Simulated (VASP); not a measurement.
NiH:

```xyz
2
Lattice="0.0000 1.8610 1.8610 1.8610 0.0000 1.8610 1.8610 1.8610 0.0000" Properties=species:S:1:pos:R:3 pbc="T T T"
Ni    0.0000    0.0000    0.0000
H     1.8610    1.8610    1.8610
```

The cell comes from a database or a generator and needn't be the stable form of this composition.

```yaml
Program: VASP 6.6.1
Task: relaxation of cell and atoms
Functional: PBEsol
Potentials_or_basis: VASP PAW PBE potentials, release 64 (Ni, H)
Cutoff: 600 eV
k_mesh: 20 × 20 × 20
Occupations: gaussian, width 0.1 eV
Spin: no spin polarisation
```

At the start: pressure -8.5 GPa; volume 6.45 Å³/atom.

Question: Where does the relaxation end?

Answer: Over 3 steps the energy falls by 7.4 meV/atom and the volume is 6.18 Å³/atom (-4.1 %); space group Fm-3m (No. 225, to 0.05 Å).

The path:
| step | energy change (eV) | largest force (eV/Å) | pressure (GPa) | volume (Å³) |
| --- | --- | --- | --- | --- |
| 1 | 0.0000 | 0.0000 | -8.55 | 12.89 |
| 2 | -0.0141 | 0.0000 | 1.88 | 12.26 |
| 3 | -0.0147 | 0.0000 | 0.03 | 12.36 |

Final structure:
```cif
data_structure
_symmetry_space_group_name_H-M 'P 1'
_symmetry_Int_Tables_number 1
_cell_length_a 2.5952
_cell_length_b 2.5952
_cell_length_c 2.5952
_cell_angle_alpha 60.000
_cell_angle_beta 60.000
_cell_angle_gamma 60.000
_cell_volume 12.36
loop_
_atom_site_label
_atom_site_type_symbol
_atom_site_fract_x
_atom_site_fract_y
_atom_site_fract_z
_atom_site_occupancy
Ni1 Ni 0.00000 0.00000 0.00000 1
H1 H 0.50000 0.50000 0.50000 1
```

Caveat: the PAW data sets were made with another functional, which shifts forces and pressure a little.

Run time: the PBEsol cell relaxation behind this (2 atoms in its input) needed 39 s (wall time) on one MPI rank of Intel Xeon Platinum 8488C (Sapphire Rapids). Command: `mpirun -np 1 vasp_std > vasp.out`. The host was shared with other jobs, which can slow a run.
